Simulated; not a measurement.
# TaS2: stress in a strained cell

TaS2 is deformed so: zz strain of -3 %. What stress and forces result, by LAPW, PAW and all-electron datasets made for the crystal?

Program: an electronic-structure code. Level of theory: DFT LDA, scalar-relativistic. These are calculated values, not measurements.

### 1 The starting structure

Symmetry: R3m, No. 160, trigonal system. Conventional cell: a = 3.338 Å, b = 3.338 Å, c = 18.985 Å, α = 90.00°, β = 90.00°, γ = 120.00°. Ta (site symmetry 3m) has 6 S at 2.47 Å as nearest neighbours. S (site symmetry 3m) has 3 Ta at 2.47 Å as nearest neighbours.

As a file:

```cif
data_structure
_symmetry_space_group_name_H-M 'R3m:H'
_symmetry_Int_Tables_number 160
_cell_length_a 3.3376
_cell_length_b 3.3376
_cell_length_c 18.9852
_cell_angle_alpha 90.000
_cell_angle_beta 90.000
_cell_angle_gamma 120.000
_cell_volume 183.16
loop_
_atom_site_label
_atom_site_type_symbol
_atom_site_symmetry_multiplicity
_atom_site_Wyckoff_symbol
_atom_site_fract_x
_atom_site_fract_y
_atom_site_fract_z
_atom_site_occupancy
Ta1 Ta 3 a 0.66667 0.33333 0.16658 1
S1 S 3 a 0.33333 0.66667 0.08486 1
S2 S 3 a 0.33333 0.66667 0.24822 1
```

The file gives the conventional cell by its symmetry; the runs use the cell typed in the input.

Atoms are numbered in the order of the input: Ta1, S2, S3.

### 2 After the deformation

Space group R3m before, R3m after.

### 3 LAPW, all electrons

Contents of input.yaml:

```yaml
crystal:
  lattice:
    - [1.6688130158, 0.9634896439, 6.1385611755]
    - [-1.6688130158, 0.9634896439, 6.1385611755]
    - [0.0, -1.9269792878, 6.1385611755]
  atoms:
    - { symbol: Ta, position: [0.16674899, 0.16674899, 0.16674899] }
    - { symbol: S, position: [0.58180508, 0.58180508, 0.58180508] }
    - { symbol: S, position: [0.41844593, 0.41844593, 0.41844593] }
kpoints:
  mp_grid: { grid: [13, 13, 13] }
  band_path:
    path:
      - [0.0, 0.0, 0.0]
      - [-0.5, -0.5, -0.5]
      - [-0.5, -0.1830903161, -0.8169096839]
      - [-0.1830903161, 0.1830903161, -0.5]
      - [0.0, 0.0, -0.5]
      - [0.0, 0.0, 0.0]
      - [0.0, 0.3415451581, -0.3415451581]
      - [-0.3415451581, 0.0, -0.6584548419]
      - [-0.5, 0.0, -0.5]
    npoints: 5
scf:
  occupations: { method: fermi_dirac, width: 0.03 }
hamiltonian:
  xc: lda
  pseudopotentials: { kind: all_electron, lapw: { basis_error: 0.001 } }
output:
  forces: true
  stress: true
  eigenvalues: true
```

The run is started by

```sh
dft run input.yaml --threads 1 --pin off --max-ram 6144MiB --backend cpu --events-out ev --progress --plain --runs-dir out
```

Standard output, cut to the lines that bear on the results:

```text
LAPW: plane waves up to 8.533 Å⁻¹, error target 1.0e-3 eV per atom; small_component_spin mean_spin; S in spheres of 1.045 Å, 14 of its electrons in bands, Dirac shells []; Ta in spheres of 1.399 Å, 43 of its electrons in bands, Dirac shells []
[...]
Pseudopotentials: kind: all_electron
Pseudopotential: Ta, LAPW, valence charge 43, Koelling and Harmon's equation, gaussian nucleus
Pseudopotential: S, LAPW, valence charge 14, Koelling and Harmon's equation, gaussian nucleus
Functional definition: SPW92
[...]
Crystal: 3 atoms, lattice volume = 59.221 Å³
Basis set: ecut = 277.42883153604987 eV, 611 PW (Γ), FFT grids on a1−a3, a2−a3, a3, exchange–correlation at level 2
Bands: 43, of which v1, the nominal top of the filled ones, is band 36 counted from 1 (35 counted from 0)
Symmetry: 6 space group operations
Space group: R3m (ITA 160), of the structure as read, at distance tolerance 3.9e-5 Å
k-points: 231 of 2197 (time reversal used)
[...]
SCF iter   1: F=—  HF=-445983.995022 eV  |F-HF|=—  |Δ(HF+E_count)|=         —  Δρ=4.26e-2  dr2=1.35e0  ethr=1.90e-3  ⟨swp⟩=2.0  Hψ=64226  notcnv=0
[...]
the basis was enlarged: its passes take 302.0 KiB over the memory plan, 1 of 1 planned eigensolver slots
[...]
SCF iter   8: F=-445983.400448 eV  HF=-445983.400448 eV  |F-HF|=1.09e-7  |Δ(HF+E_count)|=   2.14e-7  Δρ=9.47e-6  dr2=6.66e-8  ethr=2.33e-9  ⟨swp⟩=2.4  Hψ=28197  notcnv=0
[...]
NSCF: frozen V_eff on 41 k-points
SCF converged after 8 iterations
Free energy (F): -445983.400448 eV
[...]
E sigma→0 (E₀):  -445983.397117 eV
Entropy (-TS):   -0.006663 eV (-2.221 meV/atom)
Fermi energy:    11.416322 eV
[...]
--- Forces (eV/Å), atoms counted from 1 ---
  atom   1  Ta    -0.00000000     0.00000000    -0.02567771
  atom   2  S     -0.00000000     0.00000000     0.56052901
  atom   3  S      0.00000000    -0.00000000    -0.53486068
[...]
--- Stress (GPa, compression-positive) ---
       -3.835932       0.000000      -0.000000
        0.000000      -3.835932      -0.000000
       -0.000000      -0.000000       2.943524
  P = ⅓ Tr σ = -1.5761 GPa (-15.761 kbar)
--- Band table (eV; the first three rows and the last of 231) ---
[...]
```

Run time: 4.7 min. Hardware: 1 thread of Arm Neoverse V2, shared host; peak memory 1 GiB.

Result: pressure -1.58 GPa; no gap; largest force 0.561 eV/Å.

### 4 PAW on the default files

Contents of input.yaml:

```yaml
crystal:
  lattice:
    - [1.6688130158, 0.9634896439, 6.1385611755]
    - [-1.6688130158, 0.9634896439, 6.1385611755]
    - [0.0, -1.9269792878, 6.1385611755]
  atoms:
    - { symbol: Ta, position: [0.16674899, 0.16674899, 0.16674899] }
    - { symbol: S, position: [0.58180508, 0.58180508, 0.58180508] }
    - { symbol: S, position: [0.41844593, 0.41844593, 0.41844593] }
kpoints:
  mp_grid: { grid: [13, 13, 13] }
scf:
  occupations: { method: fermi_dirac, width: 0.03 }
hamiltonian:
  xc: lda
  pseudopotentials: { kind: paw }
output:
  forces: true
  stress: true
  eigenvalues: true
  efg: { contact_densities: true }
```

The run is started by

```sh
dft run input.yaml --threads 1 --pin off --max-ram 6144MiB --backend cpu --events-out ev --progress --plain --runs-dir out
```

Standard output, cut to the lines that bear on the results:

```text
[...]
Ta: output.efg is read without spin–orbit coupling, which moves field gradients at and beside such atoms by some per cent and up to a factor of two; PAW files take it under magnetization.noncollinear and magnetization.spin_orbit
[...]
Pseudopotentials: kind: paw
Pseudopotential: Ta, paw, valence charge 13, recommended cutoff 420 eV (normal)
Pseudopotential: S, paw, valence charge 6, recommended cutoff 420 eV (normal)
[... 1 set-up line as earlier in the session ...]
[...]
Crystal: 3 atoms, lattice volume = 59.221 Å³
Basis set: ecut = 420 eV, 1197 PW (Γ), FFT grids on a1−a3, a2−a3, a3
Bands: 17, of which v1, the nominal top of the filled ones, is band 13 counted from 1 (12 counted from 0)
[... 2 set-up lines as earlier in the session ...]
k-points: 231 of 2197 (time reversal used)
[...]
--- Stress (GPa, compression-positive) ---
       -3.843319       0.000000      -0.000000
        0.000000      -3.843319      -0.000000
       -0.000000      -0.000000       2.964855
  P = ⅓ Tr σ = -1.5739 GPa (-15.739 kbar)
--- PAW observables at the nuclei: V_zz in 10²¹ V/m², potentials from the cell's mean, atoms counted from 1 ---
  atom   1  Ta V_zz =   -18.061628   η = 0.0000   by run symmetry: allowed
            electrostatic potential = -14487.911961 V   contact ρ = 8123663.812933 e/Å³
  atom   2  S  V_zz =    -4.961035   η = 0.0000   by run symmetry: allowed
            electrostatic potential = -1637.262079 V   contact ρ = 19605.541560 e/Å³
  atom   3  S  V_zz =    -4.997786   η = 0.0000   by run symmetry: allowed
            electrostatic potential = -1637.251988 V   contact ρ = 19605.539070 e/Å³
--- Band table (eV; the first three rows and the last of 231) ---
  k-point 0: bands = ["-58.8328", "-25.3797", "-25.2662", "-25.2662", "-5.2393", "-3.1753", "2.8801", "6.2786", "6.2786", "7.4928", "7.4928", "8.8443", "9.8626", "12.2057", "12.2057", "12.6090", "12.6090"]
[...]
```

Wall time 24 s (1 thread of Arm Neoverse V2, shared host); peak memory 0.55 GiB.

In short: pressure -1.57 GPa; no gap; largest force 0.564 eV/Å; Vzz Ta1 -18.06 (η = 0.00), S2 -4.96 (η = 0.00), S3 -5.00 (η = 0.00) (10²¹ V/m²).

### 5 Datasets made for this crystal

Edit input.yaml of step 4 so:

```diff
@@ -15,3 +15,3 @@
   xc: lda
-  pseudopotentials: { kind: paw }
+  pseudopotentials: { kind: all_electron, datasets: crystal }
 output:
```

The run is started by

```sh
dft run input.yaml --threads 1 --pin off --max-ram 6144MiB --backend cpu --events-out ev --progress --plain --runs-dir out
```

Standard output, cut to the lines that bear on the results:

```text
[...]
band count auto-derived: 26 (N_el = 39.0; filled up to band 20; 24 by the electrons, moments and atoms)
Ta: output.efg is read without spin–orbit coupling, which moves field gradients at and beside such atoms by some per cent and up to a factor of two; PAW files take it under magnetization.noncollinear and magnetization.spin_orbit
[...]
[... 1 set-up line as earlier in the session ...]
Pseudopotential: Ta, paw, valence charge 27, recommended cutoff 400 eV (normal), Koelling and Harmon's equation, gaussian nucleus
Pseudopotential: S, paw, valence charge 6, recommended cutoff 400 eV (normal), Koelling and Harmon's equation, gaussian nucleus
[... 1 set-up line as earlier in the session ...]
[...]
Crystal: 3 atoms, lattice volume = 59.221 Å³
Basis set: ecut = 400 eV, 1095 PW (Γ), FFT grids on a1−a3, a2−a3, a3
Bands: 26, of which v1, the nominal top of the filled ones, is band 20 counted from 1 (19 counted from 0)
[...]
  atom   2  S     -0.00000000     0.00000000     0.56086737
  atom   3  S      0.00000000    -0.00000000    -0.53485383
[...]
--- Stress (GPa, compression-positive) ---
       -3.840769       0.000000      -0.000000
        0.000000      -3.840769      -0.000000
       -0.000000      -0.000000       2.940101
  P = ⅓ Tr σ = -1.5805 GPa (-15.805 kbar)
--- PAW observables at the nuclei: V_zz in 10²¹ V/m², potentials from the cell's mean, atoms counted from 1 ---
  atom   1  Ta V_zz =   -17.605206   η = 0.0000   by run symmetry: allowed
            electrostatic potential = -14481.924058 V   contact ρ = 8119532.038949 e/Å³
  atom   2  S  V_zz =    -4.964394   η = 0.0000   by run symmetry: allowed
            electrostatic potential = -1633.969191 V   contact ρ = 19623.312528 e/Å³
  atom   3  S  V_zz =    -5.000664   η = 0.0000   by run symmetry: allowed
            electrostatic potential = -1633.959820 V   contact ρ = 19623.310010 e/Å³
--- Band table (eV; the first three rows and the last of 231) ---
[... band rows left out ...]
[...]
```

It took 2.6 min on 1 thread of Arm Neoverse V2, shared host; peak memory 2 GiB.

Read from it: pressure -1.58 GPa; no gap; largest force 0.561 eV/Å; Vzz Ta1 -17.61 (η = 0.00), S2 -4.96 (η = 0.00), S3 -5.00 (η = 0.00) (10²¹ V/m²).

### 6 Stress and forces compared

Stress (GPa, compression positive):

| method | xx | yy | zz | yz | xz | xy |
| --- | --- | --- | --- | --- | --- | --- |
| LAPW | -3.84 | -3.84 | 2.94 | 0.00 | 0.00 | 0.00 |
| PAW | -3.84 | -3.84 | 2.96 | 0.00 | 0.00 | 0.00 |
| crystal datasets | -3.84 | -3.84 | 2.94 | 0.00 | 0.00 | 0.00 |

Forces (eV/Å):

| atom | LAPW x | LAPW y | LAPW z | PAW x | PAW y | PAW z | crystal datasets x | crystal datasets y | crystal datasets z |
| --- | --- | --- | --- | --- | --- | --- | --- | --- | --- |
| Ta1 | 0.000 | 0.000 | -0.026 | 0.000 | 0.000 | -0.026 | 0.000 | 0.000 | -0.026 |
| S2 | 0.000 | 0.000 | 0.561 | 0.000 | 0.000 | 0.564 | 0.000 | 0.000 | 0.561 |
| S3 | 0.000 | 0.000 | -0.535 | 0.000 | 0.000 | -0.538 | 0.000 | 0.000 | -0.535 |

```
          method  pressure (GPa)  largest force (eV/Å)  Vzz Ta1 (10²¹ V/m²)  Vzz S2 (10²¹ V/m²)  Vzz S3 (10²¹ V/m²)  SCF cycles, all passes
            LAPW           -1.58                 0.561                    –                   –                   –                       8
             PAW           -1.57                 0.564               -18.06               -4.96               -5.00                       7
crystal datasets           -1.58                 0.561               -17.61               -4.96               -5.00                       9
```

### 7 Summary of results

| quantity | value |
| --- | --- |
| pressure | LAPW -1.58, PAW -1.57, crystal datasets -1.58 GPa |
| largest shear or deviatoric stress (LAPW) | 4.52 GPa |

**Reading.** The largest part of the stress beyond the pressure is 4.52 GPa in size, in the zz component; the atoms are carried along and not relaxed. No run of the undeformed cell stands beside it, so the pressure holds what the given cell had before the change. PAW: stress within 0.02 GPa of LAPW, forces within 4 meV/Å. Crystal datasets: stress within 0.01 GPa of LAPW, forces within 1 meV/Å. Spin-orbit coupling is left out, though the cell holds Ta; in elements this heavy it can shift bands and gaps by tenths of an eV. TaS2 has an odd count of electrons, so a run without spin can force a false metal and spoil its energy.
